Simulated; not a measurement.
A run of the program:

File input:

```
crystal:
  lattice:
    - [0.0, 2.409225, 2.409225]
    - [2.409225, 0.0, 2.409225]
    - [2.409225, 2.409225, 0.0]
  atoms:
    - { symbol: Zr, position: [0.0, 0.0, 0.0] }
    - { symbol: H, position: [0.25, 0.25, 0.25] }
    - { symbol: H, position: [0.75, 0.75, 0.75] }
hamiltonian:
  xc: { exchange: pbe, correlation: pbe, exx: { coeff: 0.2, omega: 0.2 } }
  pseudopotentials: { kind: paw }
kpoints:
  mp_grid: { grid: [5, 5, 5] }
scf:
  occupations: { method: fermi_dirac, width: 0.05 }
output:
  forces: true
  stress: true
  eigenvalues: true
  write_density: true
  write_potential: true
  elf: true
  volumetric_format: npy
```

Hardware: 1 × NVIDIA H100 80GB HBM3 with 2 threads of AMD EPYC 7R13 Processor (Zen 3), with other jobs on the host.

Problem. Estimate the wall time of this run.

Solution. Wall time 5.8 s on 1 × NVIDIA H100 80GB HBM3 with 2 threads of AMD EPYC 7R13 Processor (Zen 3), on a shared host, peak memory 1.6 GiB. Counts: scf iterations 16, plane waves 537, k points 10, bands 11.
